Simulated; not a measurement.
Runs of the program on TaAl3. The structure is tetragonal, space group I4/mmm (No. 139). Conventional cell: a = 3.841 Å, b = 3.841 Å, c = 8.540 Å, α = 90.00°, β = 90.00°, γ = 90.00°. Ta (site symmetry 4/mmm) is surrounded by 12 Al at 2.72 to 2.87 Å. Al (site symmetry -4m2) is surrounded by 8 Al at 2.72 to 2.87 Å and 4 Ta at 2.87 Å. Al (site symmetry 4/mmm) has 4 Ta at 2.72 Å and 8 Al at 2.87 Å as nearest neighbours.

```csv
level,gap on the mesh (eV),pressure (GPa),relaxed volume (Å³/atom)
PBEsol+D3(BJ),none,0.0,(a)
PBEsol+D4,none,0.0,15.36
PBEsol+D3(BJ)-ATM,none,0.0,15.14
PBEsol,none,0.0,15.58
```

Alike in all rows: task relaxation of cell and atoms; potentials or basis built-in PAW; no spin polarisation; cell relaxed; k mesh 10 × 10 × 10; cutoff (eV) 420; smearing fermi-dirac 0.05 eV.

**Question.** Estimate the missing entries.

**Answer.** (a) 15.07.

Caveats: the plane-wave basis is chosen anew once the cell has moved, so the energies of steps on either side of that aren't comparable; the PAW data sets come from PBE, with cores solved anew for the run's functional, which leaves a small shift of forces and pressure; pairwise dispersion overbinds metals, which lowers pressure and volume (some runs).

A k mesh can miss the band edges, and the runs leave out spin-orbit coupling on Ta.

A gap of «none» marks a metal or a gap under the smearing width.

Time and hardware: 4 timed runs behind this (inputs of 4 atoms) took 15 to 26 s of wall time each, on 2 threads of Intel Xeon Platinum 8488C (Sapphire Rapids). Among them: PBEsol cell relaxation, 15 s; PBEsol+D4 cell relaxation, 19 s; PBEsol+D3(BJ) cell relaxation, 25 s. The times give a sense of scale, and aren't a controlled comparison. The hosts were shared with other jobs. The program was a development build.
